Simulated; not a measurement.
**Point defect: Cu interstitial in Si**

The calculation used DFT PBE, scalar-relativistic, plane waves, PAW. (420 eV cutoff, 2×2×2 k-mesh, shifted by half a step, Gaussian smearing of 0.02 eV, collinear spin)

Host crystal, relaxed:

```cif
data_structure
_symmetry_space_group_name_H-M 'P 1'
_symmetry_Int_Tables_number 1
_cell_length_a 3.8513
_cell_length_b 3.8513
_cell_length_c 6.3650
_cell_angle_alpha 90.000
_cell_angle_beta 90.000
_cell_angle_gamma 120.000
_cell_volume 81.76
loop_
_atom_site_label
_atom_site_type_symbol
_atom_site_fract_x
_atom_site_fract_y
_atom_site_fract_z
_atom_site_occupancy
Si1 Si 0.33333 0.66667 0.06293 1
Si2 Si 0.66667 0.33333 0.56293 1
Si3 Si 0.33333 0.66667 0.43707 1
Si4 Si 0.66667 0.33333 0.93707 1
```

Supercell of 36 atoms, rows in host cell vectors: -1 1 -1; 2 1 -1; -1 -2 -1. Atoms relax at the host's cell from a start displaced at random by 0.06 Å near the defect, so other minima may exist. The cell is small, so energies carry finite-size errors of tenths of an eV. The host's Kohn–Sham gap is 0.45 eV. Atoms are taken from and returned to the elements' standard states. Charged cells are corrected for image charges with the computed static dielectric tensor (mean 13.0) and aligned with the host's potential at far atoms (alignment terms reach 0.38 eV; the program doubts the alignment in some charges, where it is up to 0.30 eV). No band-filling term is added, and the Fermi level counts from the host's valence band top.

Starting moments were lost in some runs.

Defect: Cu interstitial set at (0.000, 0.000, 0.250) of the host cell. Before relaxation its nearest neighbours are 6 Si at 2.52 Å.

| charge | E_f at the valence band top (eV) | over the neutral state (eV) | moment (μB) | largest move (Å) | atoms near the site |
| --- | --- | --- | --- | --- | --- |
| +1 | 1.51 | -0.01 | 0.00 | 0.13 | 3 Si at 2.50 Å, 2 Si at 2.60 Å, 1 Si at 2.61 Å, 3 Si at 2.92 Å |
| 0 | 1.52 | 0.00 | 0.48 | 0.08 | 3 Si at 2.51 Å, 3 Si at 2.57 Å, 3 Si at 2.94 Å |
| -1 | 2.00 | 0.49 | 0.00 | 0.05 | 3 Si at 2.52 Å, 3 Si at 2.56 Å, 1 Si at 2.94 Å |

Among the charges computed the stable one is +1 at the valence band top, changing to 0 at 0.01 eV. In charge 0 the cell has partly filled bands: a level of the defect may be part filled, the carrier may sit in the host's bands, or levels may cross between the k points, so transitions that involve it are doubtful. Other sites of the defect weren't tried. Fractional moments come from partly filled bands of the small cell.

Run times: 6 of the runs behind this needed 1.4 s to 4.2 min of wall time each (median 1.7 min), on 1 to 4 threads of AMD EPYC 7R43 (Zen 3) or Arm Neoverse V1 (where recorded). Among them: PBE single point (36 atoms), 6.1 s on 4 threads; PBE relaxation (3 runs, 37 atoms), 3.2 to 4.2 min each on 4 threads. Launch command of the longest: `dft run input.yaml --threads 4 --pin off --max-ram 10240MiB --backend cpu --events-out ev --progress --plain --runs-dir out`. The times give a sense of scale, and aren't a controlled comparison. Some machines were shared, and the program was a development build.
